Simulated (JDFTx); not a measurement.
# Ag2S under changes of volume

One of the cells (20.325 Å³/atom); the others are scaled copies at fixed shape and fractional positions:

```
Ag S
1.0
     0.00000    3.12399    3.12399
     3.12399    0.00000    3.12399
     3.12399    3.12399    0.00000
Ag S
2 1
Direct
  0.25000 0.25000 0.25000
  0.75000 0.75000 0.75000
  0.00000 0.00000 0.00000
```

The cell is a database's computed one.

- Program: JDFTx 1.7.0 (patched build)
- Functional: PBEsol
- Potentials or basis: PseudoDojo-SR-PBEsol-0.4.1-standard with smoothed tails
- Cutoff: 1116 eV
- Density cutoff: 8925 eV
- k mesh: 7 × 7 × 7
- Occupations: fermi-dirac, width 0.05 eV
- Spin: no spin polarisation

```tsv
volume (Å³/atom)	energy over the lowest point (meV/atom)	pressure (GPa)
19.106	0.00	-1.2
19.512	4.77	-2.7
19.919	?	?
20.325	24.63	-5.2
20.732	38.90	-6.2
21.138	55.55	-7.1
21.545	74.27	-7.9
```

Task: What does the run at 19.919 Å³/atom give?

Result: Energy over the lowest point 13.14 meV/atom; pressure -4.1 GPa.

Worked out: A Birch-Murnaghan fit of order 3 (a polynomial in V^(-2/3)) to the other rows has its minimum at 18.84 Å³/atom, just outside them, with B0 = V·E''(V) = 82 GPa and B' = 5.2. It gives 13.14 meV/atom at 19.919 Å³/atom, against the run's 13.14, and -dE/dV = -3.9 GPa, against -4.1.

Energies are extrapolated to zero smearing.

Time and hardware: 7 timed runs behind this (PBEsol equation of state; inputs of 3 atoms) took 47 to 70 s of wall time each (median 65 s), on one thread of AMD EPYC 9R45 (Zen 5). Launch command: `jdftx -c 1 -i Ag2S.in -o Ag2S.out`. The hosts were shared, so the times are rough.
